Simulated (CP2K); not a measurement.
Runs of CP2K 2026.2 on ZrS. The structure is cubic, space group Fm-3m (No. 225). The conventional cell has a = 5.250 Å, b = 5.250 Å, c = 5.250 Å, α = 90.00°, β = 90.00°, γ = 90.00°. Zr (site symmetry m-3m) is surrounded by 6 S at 2.62 Å. S (site symmetry m-3m) has 6 Zr at 2.62 Å as nearest neighbours. 

```csv
level,potentials or basis,smearing,EPS_DEFAULT,NGRIDS,points a segment of the path (NPOINTS),bands added on the path,CUTOFF of the grids,gap on the mesh (eV),pressure (GPa)
PBE,"POTENTIAL_UZH Zr GTH-PBE-q12, S GTH-PBE-q6; TZVP-MOLOPT-PBE-GTH basis",fermi-dirac 0.01 eV,1.0E-9,5,8,4,450 Ry,none,-1.2
LDA,"GTH_POTENTIALS Zr GTH-PADE-q12, S GTH-PADE-q6; TZVP-MOLOPT-PBE-GTH basis",fermi-dirac 0.05 eV,1.0E-9,4,8,2,450 Ry,none,(a)
PBE,"POTENTIAL_UZH Zr GTH-PBE-q12, S GTH-PBE-q6; TZVP-MOLOPT-PBE-GTH basis",fermi-dirac 0.0259 eV,1.0E-9,5,10,2,450 Ry,none,-1.2
PBEsol,"POTENTIAL_UZH Zr GTH-PBE-q12, S GTH-PBE-q6; TZVP-MOLOPT-PBE-GTH basis",fermi-dirac 0.05 eV,1.0E-9,4,8,2,450 Ry,none,-5.4
r2SCAN,"POTENTIAL_UZH Zr GTH-SCAN-q12, S GTH-SCAN-q6; TZVP-MOLOPT-SCAN-GTH basis",fermi-dirac 0.01 eV,1.0E-10,5,6,4,700 Ry,none,-1.3
```

Alike in all rows: task band structure; no spin polarisation; cell as given; k mesh 9 × 9 × 9.

Task: Fill in the values left out.

Result: (a) -9.6.

Caveats: the basis of atomic orbitals isn't converged, which shifts pressures, moduli and gaps; the potentials were made for another functional, which shifts forces and pressure (some runs).

A k mesh can miss the band edges, and the runs leave out spin-orbit coupling on Zr.

A gap of «none» marks a metal or a gap under the smearing width.

Wall-clock times with 2 atoms in the input: PBE band structure (2 runs), 54 to 55 s each; PBEsol band structure, 57 s; LDA band structure, 57 s; r2SCAN band structure, 3.7 min. They ran on one thread of Arm Neoverse V1. Launch command: `OMP_NUM_THREADS=1 cp2k.psmp -i zrs_bands.inp -o zrs_bands.out`. Each time covers all that its run computed. The hosts were shared, so the times are rough.
